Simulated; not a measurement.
**MgO: a relaxation**

The task is a relaxation on MgO. The structure is shown as the input types it.

The COD entry's cell or inner coordinates are ideal or old and differ from later refinements, so a difference from it is no clean test against experiment.

Program: an electronic-structure code. Level of theory: DFT, PBEsol, PAW with the program's default frozen-core files, scalar-relativistic; relaxation of cell and atoms. These are calculated values, not measurements.

## (1) The starting structure

Symmetry: Fm-3m, No. 225, cubic system. Conventional cell: a = 4.217 Å, b = 4.217 Å, c = 4.217 Å, α = 90.00°, β = 90.00°, γ = 90.00°. Mg (site symmetry m-3m) is surrounded by 6 O at 2.11 Å. O (site symmetry m-3m) is surrounded by 6 Mg at 2.11 Å.

Coordinates:

```cif
data_structure
_symmetry_space_group_name_H-M 'P 1'
_symmetry_Int_Tables_number 1
_cell_length_a 2.9819
_cell_length_b 2.9819
_cell_length_c 2.9819
_cell_angle_alpha 60.000
_cell_angle_beta 60.000
_cell_angle_gamma 60.000
_cell_volume 18.75
loop_
_atom_site_label
_atom_site_type_symbol
_atom_site_fract_x
_atom_site_fract_y
_atom_site_fract_z
_atom_site_occupancy
Mg1 Mg 0.00000 0.00000 0.00000 1
O1 O 0.50000 0.50000 0.50000 1
```

## (2) The run

Input file input.yaml:

```yaml
crystal:
  lattice:
    - [0.0, 2.1085, 2.1085]
    - [2.1085, 0.0, 2.1085]
    - [2.1085, 2.1085, 0.0]
  atoms:
    - { symbol: Mg, position: [0.0, 0.0, 0.0] }
    - { symbol: O, position: [0.5, 0.5, 0.5] }
kpoints:
  mp_grid: { grid: [10, 9, 11] }
scf:
  occupations: { method: fixed }
  max_iter: 75
hamiltonian:
  xc: pbesol
  pseudopotentials: { kind: paw }
relax:
  f_tol: 0.002
  max_steps: 80
  cell: {}
output:
  forces: true
  stress: true
  write_density: true
  write_potential: true
  elf: true
  volumetric_format: npy
```

Command:

```sh
> dft run input.yaml --threads 1 --pin off --max-ram 3072MiB --backend cpu --events-out ev --progress --plain --runs-dir out
```

What happens when this is run?

The program finished normally, with warnings (symmetry narrowed by mesh). Its log warns: «crystal.symmetry: narrowed to the stabiliser of the k-point mesh — unitary ops 48 → 2; excluded 46 operations that carry a point of the 10×9×11 mesh (shift [0, 0 ...»

In the input, kpoints.mp_grid.grid is [10, 9, 11]. What could go wrong: uneven k-mesh. The run converged, but that does not make its result sound.

Run again and compare: set kpoints.mp_grid.grid to [16, 16, 16].

Of two timed runs behind this (inputs of 2 atoms), the shorter took 7.4 s of wall time and the longer 23 s, on one thread of Arm Neoverse V1. For example: PBEsol relaxation, 7.4 s. The hosts were shared, so the times are rough. The program was a development build.
